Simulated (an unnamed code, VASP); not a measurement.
**One calculation of MgSb, two programs**

```
CELL_PARAMETERS angstrom
0.00000 2.89430 2.89430
2.89430 0.00000 2.89430
2.89430 2.89430 0.00000
ATOMIC_POSITIONS crystal
Mg 0.00000 0.00000 0.00000
Sb 0.50000 0.50000 0.50000
```

The cell comes from a database or a generator and needn't be the stable form of this composition.

Alike in both runs: task single point; functional PBE; k mesh 7 × 7 × 7; no spin polarisation.

```csv
,VASP,unnamed code
version,VASP 6.6.1,unnamed code
potentials or method,"VASP PAW PBE potentials, release 64 (Mg, Sb)","plane waves, PAW"
plane-wave cutoff (eV),520,500
occupations,"methfessel-paxton of order 1, width 0.1 eV",cold
valence electrons in the cell,7,25
```

|  | VASP | unnamed code | unnamed code less VASP |
| --- | --- | --- | --- |
| pressure (GPa) | 4.3 | 4.3 | -0.01 |

The two sets of potentials don't hold the same shells in valence.

The runs have no spin-orbit coupling, so splittings on Sb are missing.
